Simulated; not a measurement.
# VPbO3: the cost of one run

Method: DFT PBEsol+U (U_eff = 5 eV on V d), plane waves, PAW, no spin–orbit coupling unless a run says so.

### Step 1. Starting point

It takes space group P4mm (No. 99, tetragonal). Conventional cell: a = 3.800 Å, b = 3.800 Å, c = 4.670 Å, α = 90.00°, β = 90.00°, γ = 90.00°. Around V (site symmetry 4mm) lie 5 O at 1.67 to 1.98 Å. Pb (site symmetry 4mm) is surrounded by 4 O at 2.39 Å. Around O (site symmetry 2mm) lie 2 V at 1.98 Å and 2 Pb at 2.39 Å. Around O (site symmetry 4mm) lie 1 V at 1.67 Å.

As a file:

```
CELL_PARAMETERS angstrom
3.80005 0.00000 0.00000
0.00000 3.80005 0.00000
0.00000 0.00000 4.67030
ATOMIC_POSITIONS crystal
V 0.00000 0.00000 0.00000
Pb 0.50000 0.50000 0.57080
O 0.50000 0.00000 0.88060
O 0.00000 0.50000 0.88060
O 0.00000 0.00000 0.35800
```

An earlier series on this cell reached its lowest free state from «ferromagnetic start, free, natural orbitals of the symmetric run filled by rank», perhaps among other starts.

### Step 2. Total moment locked, 1.00 μB per cell

File input.yaml:

```yaml
crystal:
  lattice:
    - [3.80004987, 0.0, 0.0]
    - [0.0, 3.80004987, 0.0]
    - [0.0, 0.0, 4.67029984]
  atoms:
    - { symbol: V, position: [0.0, 0.0, 0.0], spin: 1.0 }
    - { symbol: Pb, position: [0.5, 0.5, 0.5708] }
    - { symbol: O, position: [0.5, 0.0, 0.8806] }
    - { symbol: O, position: [0.0, 0.5, 0.8806] }
    - { symbol: O, position: [0.0, 0.0, 0.358] }
basis:
  ecutwfc: 420
  ecutrho_ratio: 4
kpoints:
  mp_grid: { grid: [5, 5, 4] }
hamiltonian:
  xc: pbesol
  hubbard:
    sites:
      - { site: 0, l: d, u_eff: 5.0, starting_ns: [{ spin: up, occupation_matrix: s0up }, { spin: down, occupation_matrix: s0down }] }
    occupation_matrices:
      s0up:
        matrix:
          - [0.02, 0.0, 0.0, 0.0, 0.0]
          - [0.0, 0.02, 0.0, 0.0, 0.0]
          - [0.0, 0.0, 0.02, 0.0, 0.0]
          - [0.0, 0.0, 0.0, 0.02, 0.0]
          - [0.0, 0.0, 0.0, 0.0, 0.97]
      s0down:
        matrix:
          - [0.02, 0.0, 0.0, 0.0, 0.0]
          - [0.0, 0.02, 0.0, 0.0, 0.0]
          - [0.0, 0.0, 0.02, 0.0, 0.0]
          - [0.0, 0.0, 0.0, 0.02, 0.0]
          - [0.0, 0.0, 0.0, 0.0, 0.02]
    ns_hold: { iters: 8 }
scf:
  occupations: { method: gaussian, width: 0.05 }
  lower_state_search: "off"
  max_iter: 150
output:
  forces: true
  stress: true
  eigenvalues: true
  populations: true
  hubbard: { sites: [{ site: 0, l: d }] }
magnetization:
  spin_polarized: true
  initial_magnetization: 1.0
  spin_locking: { lock_magnetization: hard }
```

The typed matrices put 0.97 on the chosen orbitals and 0.02 on the others, and are held for 8 cycles. The lock stays on to the end, so the result is a constrained state.

Launch:

```bash
dft run input.yaml --threads 4 --pin off --max-ram 6144MiB --backend cpu --events-out ev --progress --plain --runs-dir out
```

Q: Estimate wall time and peak memory on 4 threads of Arm Neoverse V2, shared host.

About 4.6 s, with a peak of 0.42 GiB.
